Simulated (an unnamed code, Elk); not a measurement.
GdIn: computed DOS

```cif
data_structure
_symmetry_space_group_name_H-M 'Pm-3m'
_symmetry_Int_Tables_number 221
_cell_length_a 3.7997
_cell_length_b 3.7997
_cell_length_c 3.7997
_cell_angle_alpha 90.000
_cell_angle_beta 90.000
_cell_angle_gamma 90.000
_cell_volume 54.86
loop_
_atom_site_label
_atom_site_type_symbol
_atom_site_symmetry_multiplicity
_atom_site_Wyckoff_symbol
_atom_site_fract_x
_atom_site_fract_y
_atom_site_fract_z
_atom_site_occupancy
Gd1 Gd 1 a 0.00000 0.00000 0.00000 1
In1 In 1 b 0.50000 0.50000 0.50000 1
```

The runs use the primitive cell with vectors (3.800, 0.000, 0.000), (0.000, 3.800, 0.000), (0.000, 0.000, 3.800) Å, to which the k mesh refers.

The cell is the one relaxed in the Materials Project (mp-21005), not relaxed further here; entries there can be hypothetical.

Where the f shell is localised, expect the real compound to differ from this run without U.

Runs of this kind can end on a higher state of the open shell or of the magnetic order, so this needn't be the ground state of the method.

No spin–orbit coupling, which matters for the heavy atoms here.

These are results of DFT, PBE, all-electron APW+lo, Dirac cores, scalar-relativistic bands (Elk 11.2.3 with local patches), not measurements.

Settings: a Γ-centred 8×8×8 k mesh, Fermi–Dirac smearing of 0.0272 eV, R·Kmax = 8 on the mean sphere radius, lmax = 10, spin-polarised from start moments Gd1 up, ending with a cell moment of 7.16 μB; the unnamed code's LAPW agrees with Elk's plain run of this crystal in finding no gap and within 0.2 μB a magnetic atom in the moment (where the two part, Elk's levels and gaps are left out).

States per eV and cell, averaged over 0.4 eV, from -7.8 to 6.6 eV, with energies (bin centres) from the Fermi level; empty bins are left out. The partial columns, the largest 3 alone, are parts inside the muffin-tin spheres by angular momentum, or the part between the spheres (interstitial), summed over atoms of an element and both spins.

| E (eV) | spin-up | spin-down | Gd f | interstitial | Gd d |
| --- | --- | --- | --- | --- | --- |
| -7.7 | 0.04 | 0.01 | 0.00 | 0.03 | 0.00 |
| -7.4 | 0.10 | 0.07 | 0.00 | 0.09 | 0.00 |
| -7.0 | 0.15 | 0.12 | 0.00 | 0.14 | 0.00 |
| -6.6 | 0.21 | 0.18 | 0.00 | 0.19 | 0.00 |
| -6.2 | 0.30 | 0.25 | 0.00 | 0.27 | 0.01 |
| -5.8 | 0.52 | 0.40 | 0.02 | 0.43 | 0.02 |
| -5.4 | 0.71 | 0.67 | 0.07 | 0.59 | 0.07 |
| -5.0 | 5.22 | 0.55 | 4.84 | 0.43 | 0.06 |
| -4.7 | 12.07 | 0.21 | 11.80 | 0.27 | 0.03 |
| -4.3 | 1.34 | 0.09 | 1.23 | 0.09 | 0.02 |
| -3.9 | 0.09 | 0.04 | 0.02 | 0.05 | 0.01 |
| -3.5 | 0.12 | 0.04 | 0.00 | 0.09 | 0.01 |
| -3.1 | 0.20 | 0.10 | 0.00 | 0.18 | 0.02 |
| -2.7 | 0.33 | 0.20 | 0.01 | 0.32 | 0.05 |
| -2.3 | 0.78 | 0.37 | 0.01 | 0.66 | 0.14 |
| -2.0 | 0.87 | 0.87 | 0.03 | 0.98 | 0.25 |
| -1.6 | 0.57 | 0.86 | 0.03 | 0.79 | 0.22 |
| -1.2 | 0.70 | 0.62 | 0.05 | 0.71 | 0.22 |
| -0.8 | 0.89 | 0.72 | 0.10 | 0.81 | 0.34 |
| -0.4 | 0.66 | 0.77 | 0.22 | 0.62 | 0.33 |
| 0.0 | 0.42 | 4.54 | 3.90 | 0.57 | 0.28 |
| 0.4 | 1.29 | 11.71 | 10.81 | 1.11 | 0.72 |
| 0.7 | 1.16 | 2.66 | 2.23 | 0.72 | 0.60 |
| 1.1 | 1.14 | 1.01 | 0.18 | 0.85 | 0.75 |
| 1.5 | 0.84 | 1.65 | 0.21 | 0.99 | 0.84 |
| 1.9 | 0.75 | 1.09 | 0.09 | 0.74 | 0.72 |
| 2.3 | 1.10 | 0.87 | 0.05 | 0.77 | 0.89 |
| 2.7 | 0.78 | 0.44 | 0.03 | 0.46 | 0.57 |
| 3.1 | 0.67 | 0.90 | 0.03 | 0.58 | 0.77 |
| 3.4 | 0.56 | 1.02 | 0.03 | 0.56 | 0.77 |
| 3.8 | 0.67 | 0.78 | 0.03 | 0.48 | 0.70 |
| 4.2 | 0.86 | 0.57 | 0.02 | 0.41 | 0.75 |
| 4.6 | 0.87 | 0.55 | 0.02 | 0.38 | 0.79 |
| 5.0 | 1.10 | 0.70 | 0.02 | 0.46 | 0.99 |
| 5.4 | 0.60 | 0.78 | 0.02 | 0.38 | 0.70 |
| 5.8 | 0.51 | 0.85 | 0.02 | 0.40 | 0.65 |
| 6.1 | 0.77 | 1.01 | 0.03 | 0.53 | 0.84 |
| 6.5 | 0.97 | 0.80 | 0.03 | 0.60 | 0.70 |

Task: Which of the resolved shells contributes most within 0.3 eV of the Fermi level?

Result: Gd f, with 82 % of all states there; Gd d follows with 5 %.

Task: Where is the centre of the filled Gd f states between -15 eV and the top of the filled states?

Result: -4.54 eV from the Fermi level.

Wall times with 2 atoms in the input: unnamed code, 23 s on one thread (processor not recorded). Some hosts were shared, and the unnamed code was a development build.
